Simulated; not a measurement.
Input, command and steps of a relaxation.

```yaml
crystal:
  lattice:
    - [4.0614990892, -6.365982, 0.0]
    - [4.0614990892, 6.365982, 0.0]
    - [-4.0080547132, 0.0, 4.0643706322]
  atoms:
    - { symbol: Ba, position: [0.873702, 0.126298, 0.75] }
    - { symbol: Ba, position: [0.126298, 0.873702, 0.25] }
    - { symbol: W, position: [0.378957, 0.621043, 0.75] }
    - { symbol: W, position: [0.621043, 0.378957, 0.25] }
    - { symbol: O, position: [0.567584, 0.164534, 0.341947] }
    - { symbol: O, position: [0.835466, 0.432416, 0.158053] }
    - { symbol: O, position: [0.432416, 0.835466, 0.658053] }
    - { symbol: O, position: [0.164534, 0.567584, 0.841947] }
    - { symbol: O, position: [0.231046, 0.317223, 0.383674] }
    - { symbol: O, position: [0.682777, 0.768954, 0.116326] }
    - { symbol: O, position: [0.768954, 0.682777, 0.616326] }
    - { symbol: O, position: [0.317223, 0.231046, 0.883674] }
basis:
  ecutwfc: 420
kpoints:
  mp_grid: { grid: [4, 4, 4] }
hamiltonian:
  xc: pbe
scf:
  occupations: { method: gaussian, width: 0.1 }
  lower_state_search: "off"
output:
  forces: true
  stress: true
  eigenvalues: true
relax:
  adjacent_minimum: "off"
  f_tol: 0.04
  max_steps: 70
  cell: { stress_tol: 0.4 }
```

```bash
dft run input.yaml --threads 1 --pin off --max-ram 2560MiB --backend cpu --events-out ev --progress --plain --runs-dir out
```

These are results of DFT PBE, scalar-relativistic, plane waves, PAW, not measurements.

Of 5 frames 5 are shown, positions in Å and forces in eV/Å; the SCF threshold varies from step to step. Steps run on the plane waves of an earlier cell, with a Pulay correction in the pressure. The basis is chosen afresh for the last frame, the zero of the energies, and at times for earlier ones too; energy and pressure can step there, also at an unchanged geometry. Where two frames share a geometry here, they differ by under 2 meV/atom and 0.3 GPa.

```xyz
12
Lattice="4.0615 -6.3660 0.0000 4.0615 6.3660 0.0000 -4.0081 0.0000 4.0644" Properties=species:S:1:pos:R:3:forces:R:3 pbc="T T T" step=1 free_energy_over_end_meV_per_atom=13.60 pressure_GPa=-4.28
Ba    1.0555   -4.7580    3.0483    0.0000   -0.0300    0.0000
Ba    3.0595    4.7580    1.0161    0.0000    0.0300    0.0000
W     1.0555    1.5411    3.0483    0.0000    0.0336    0.0000
W     3.0595   -1.5411    1.0161    0.0000   -0.0336    0.0000
O     1.6030   -2.5658    1.3898    0.8242    0.5336   -0.1370
O     4.5160   -2.5658    0.6424   -0.8242    0.5336    0.1370
O     2.5120    2.5658    2.6746   -0.8242   -0.5336    0.1370
O    -0.4011    2.5658    3.4220    0.8242   -0.5336   -0.1370
O     0.6890    0.5486    1.5594    0.0905    0.5739    0.9021
O     5.4300    0.5486    0.4728   -0.0905    0.5739   -0.9021
O     3.4259   -0.5486    2.5050   -0.0905   -0.5739   -0.9021
O    -1.3150   -0.5486    3.5916    0.0905   -0.5739    0.9021
12
Lattice="3.9727 -6.3960 -0.0168 3.9727 6.3960 -0.0168 -3.9372 0.0000 4.0357" Properties=species:S:1:pos:R:3:forces:R:3 pbc="T T T" step=2 free_energy_over_end_meV_per_atom=4.38 pressure_GPa=0.30
Ba    1.0198   -4.8321    3.0100    0.0000    0.1382    0.0000
Ba    2.9884    4.8321    0.9922    0.0000   -0.1382    0.0000
W     1.0198    1.6314    3.0100    0.0000    0.2050    0.0000
W     2.9884   -1.6314    0.9922    0.0000   -0.2050    0.0000
O     1.5831   -2.6400    1.4905    0.2551    0.2969   -0.2103
O     4.3936   -2.6400    0.4938   -0.2551    0.2969    0.2103
O     2.4251    2.6400    2.5117   -0.2551   -0.2969    0.2103
O    -0.3855    2.6400    3.5084    0.2551   -0.2969   -0.2103
O     0.5196    0.6467    1.5830    0.1772    0.0613    0.3905
O     5.4571    0.6467    0.4014   -0.1772    0.0613   -0.3905
O     3.4886   -0.6467    2.4193   -0.1772   -0.0613   -0.3905
O    -1.4490   -0.6467    3.6008    0.1772   -0.0613    0.3905
12
Lattice="4.0285 -6.4152 -0.0088 4.0285 6.4152 -0.0088 -3.9842 0.0000 4.0311" Properties=species:S:1:pos:R:3:forces:R:3 pbc="T T T" step=3 free_energy_over_end_meV_per_atom=-0.07 pressure_GPa=-0.24
Ba    1.0403   -4.8082    3.0145    0.0000   -0.0142    0.0000
Ba    3.0324    4.8082    0.9990    0.0000    0.0142    0.0000
W     1.0403    1.5930    3.0145    0.0000   -0.1144    0.0000
W     3.0324   -1.5930    0.9990    0.0000    0.1144    0.0000
O     1.6177   -2.5967    1.4682    0.0681    0.0390   -0.0519
O     4.4472   -2.5967    0.5298   -0.0681    0.0390    0.0519
O     2.4550    2.5967    2.5453   -0.0681   -0.0390    0.0519
O    -0.3744    2.5967    3.4838    0.0681   -0.0390   -0.0519
O     0.5667    0.5967    1.5902    0.0832    0.1047    0.1629
O     5.4981    0.5967    0.4078   -0.0832    0.1047   -0.1629
O     3.5060   -0.5967    2.4234   -0.0832   -0.1047   -0.1629
O    -1.4254   -0.5967    3.6057    0.0832   -0.1047    0.1629
12
Lattice="4.0301 -6.4170 -0.0184 4.0301 6.4170 -0.0184 -3.9954 0.0000 4.0499" Properties=species:S:1:pos:R:3:forces:R:3 pbc="T T T" step=4 free_energy_over_end_meV_per_atom=-0.34 pressure_GPa=-0.09
Ba    1.0335   -4.8126    3.0191    0.0000   -0.0016    0.0000
Ba    3.0312    4.8126    0.9941    0.0000    0.0016    0.0000
W     1.0335    1.5996    3.0191    0.0000   -0.0372    0.0000
W     3.0312   -1.5996    0.9941    0.0000    0.0372    0.0000
O     1.6149   -2.6048    1.4500   -0.0272    0.0089   -0.0025
O     4.4475   -2.6048    0.5382    0.0272    0.0089    0.0025
O     2.4498    2.6048    2.5631    0.0272   -0.0089    0.0025
O    -0.3828    2.6048    3.4750   -0.0272   -0.0089   -0.0025
O     0.5767    0.6014    1.5945    0.0109    0.0219    0.0378
O     5.4857    0.6014    0.3938   -0.0109    0.0219   -0.0378
O     3.4880   -0.6014    2.4187   -0.0109   -0.0219   -0.0378
O    -1.4210   -0.6014    3.6194    0.0109   -0.0219    0.0378
12
Lattice="4.0301 -6.4170 -0.0184 4.0301 6.4170 -0.0184 -3.9954 0.0000 4.0499" Properties=species:S:1:pos:R:3:forces:R:3 pbc="T T T" step=5 free_energy_over_end_meV_per_atom=0.00 pressure_GPa=-0.13
Ba    1.0335   -4.8126    3.0191    0.0000   -0.0015    0.0000
Ba    3.0312    4.8126    0.9941    0.0000    0.0015    0.0000
W     1.0335    1.5996    3.0191    0.0000   -0.0372    0.0000
W     3.0312   -1.5996    0.9941    0.0000    0.0372    0.0000
O     1.6149   -2.6048    1.4500   -0.0273    0.0091   -0.0025
O     4.4475   -2.6048    0.5382    0.0273    0.0091    0.0025
O     2.4498    2.6048    2.5631    0.0273   -0.0091    0.0025
O    -0.3828    2.6048    3.4750   -0.0273   -0.0091   -0.0025
O     0.5767    0.6014    1.5945    0.0108    0.0221    0.0376
O     5.4857    0.6014    0.3938   -0.0108    0.0221   -0.0376
O     3.4880   -0.6014    2.4187   -0.0108   -0.0221   -0.0376
O    -1.4210   -0.6014    3.6194    0.0108   -0.0221    0.0376
```

Time: 2.1 min on 1 thread of Arm Neoverse V1, on a shared host, peak memory 0.61 GiB.

The k mesh is coarse. Spin–orbit coupling is left out, which can shift energies with elements as heavy as these.